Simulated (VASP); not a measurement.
Runs of VASP 6.6.1 on BeSe. Symmetry: F-43m, No. 216, cubic system. The conventional cell has a = 5.070 Å, b = 5.070 Å, c = 5.070 Å, α = 90.00°, β = 90.00°, γ = 90.00°. Around Se (site symmetry -43m) lie 4 Be at 2.20 Å. Be (site symmetry -43m) has 4 Se at 2.20 Å as nearest neighbours. 

| task | level | spin | exchange at q = 0 | screening parameter | gap on the mesh (eV) | pressure (GPa) |
| --- | --- | --- | --- | --- | --- | --- |
| band structure | PBE0 | off | truncated | - | 4.06 | 3.9 |
| single point | HSE06 | SOC, no magnetisation | - | 0.2 1/A | - | 3.9 |
| band structure | HSE03 | off | - | - | 3.19 | (a) |
| band structure | HSE06 | off | - | 0.2 1/A | 3.39 | 3.9 |

Alike in all rows: potentials or basis VASP PAW PBE potentials, release 64 (Se, Be); cell as given; k mesh 6 × 6 × 6; cutoff (eV) 520; smearing gaussian 0.02 eV.

Problem. Estimate the missing entries.

Solution. (a) 4.0.

Caveats: the PAW data sets were made with another functional, which shifts forces and pressure a little.

A k mesh can miss the band edges, and rows without SOC leave out spin-orbit coupling on Se.

Wall times with 2 atoms in the input: PBE0 band structure, 2 min; HSE06 band structure, 2.4 min; HSE03 band structure, 2.4 min; HSE06 single point with spin-orbit coupling, 2.8 min. They ran on 4 MPI ranks of Intel Xeon 6975P-C (Granite Rapids). This isn't a like-for-like benchmark. The hosts were shared with other jobs, which can slow a run.
